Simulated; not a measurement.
Crystal: CuO.

```
CELL_PARAMETERS angstrom
0.00000 2.11656 2.11656
2.11656 0.00000 2.11656
2.11656 2.11656 0.00000
ATOMIC_POSITIONS crystal
Cu 0.02950 0.02810 0.90803
O 0.47050 0.47190 0.59197
```

The cell comes from a database or a generator and needn't be the stable form of this composition.

| Property | Result |
| --- | --- |
| Program | unnamed code |
| Task | relaxation of cell and atoms |
| Functional | LDA |
| Potentials or basis | built-in PAW |
| Cutoff | 420 eV (not typed: the program's choice for these potentials) |
| k mesh | 11 × 11 × 11 |
| Occupations | fermi-dirac, width 0.05 eV |
| Spin | no spin polarisation |

At the start: volume 9.48 Å³/atom.

Question: How do energy, volume and symmetry change on relaxing?

Answer: It ends after 12 steps and the volume is 8.77 Å³/atom (-7.5 %); space group Fm-3m (No. 225, to 0.05 Å).

The path:
| step | energy change (eV) | largest force (eV/Å) | volume (Å³) |
| --- | --- | --- | --- |
| 1 | 0.0000 | 0.5954 | 18.96 |
| 2 | -0.0233 | 0.7254 | 18.76 |
| 3 | -0.1159 | 1.0918 | 18.22 |
| 4 | -0.2075 | 0.9759 | 17.62 |
| 5 | -0.2674 | 0.9511 | 17.40 |
| 6 | -0.3855 | 0.1994 | 17.36 |
| 7 | -0.3909 | 0.0613 | 17.50 |
| 8 | -0.3954 | 0.0019 | 17.56 |
| 9 | -0.3954 | 0.0000 | 17.57 |
| 10 | -0.3885 | 0.0000 | 17.57 |
| 11 | -0.3888 | 0.0000 | 17.54 |
| 12 | -0.3885 | 0.0000 | 17.54 |

Final structure:
```
Cu O
1.0
     0.00000    2.06202    2.06207
     2.06202    0.00000    2.06207
     2.06204    2.06204   -0.00002
Cu O
1 1
Direct
  0.00000 0.00000 0.00000
  0.50000 0.50000 0.50000
```

Caveat: the plane-wave basis is chosen anew once the cell has moved, so the energies of steps on either side of that aren't comparable; the pressure holds a Pulay correction of +1.1 GPa for the finite cutoff; an odd number of electrons without spin polarisation forces a metal; a magnetic or distorted state may lie lower; the run has no spin polarisation; the PAW data sets come from PBE, with cores solved anew for the run's functional, which leaves a small shift of forces and pressure.

The LDA cell relaxation behind this (2 atoms in its input) took 2.8 min of wall time on 2 threads of Arm Neoverse V1, with a peak memory of 0.58 GiB. Command: `dft run input.yaml --threads 2 --pin off --max-ram 5632MiB --backend cpu --events-out ev --progress --plain --runs-dir out`. The host was shared, and the program was a development build.
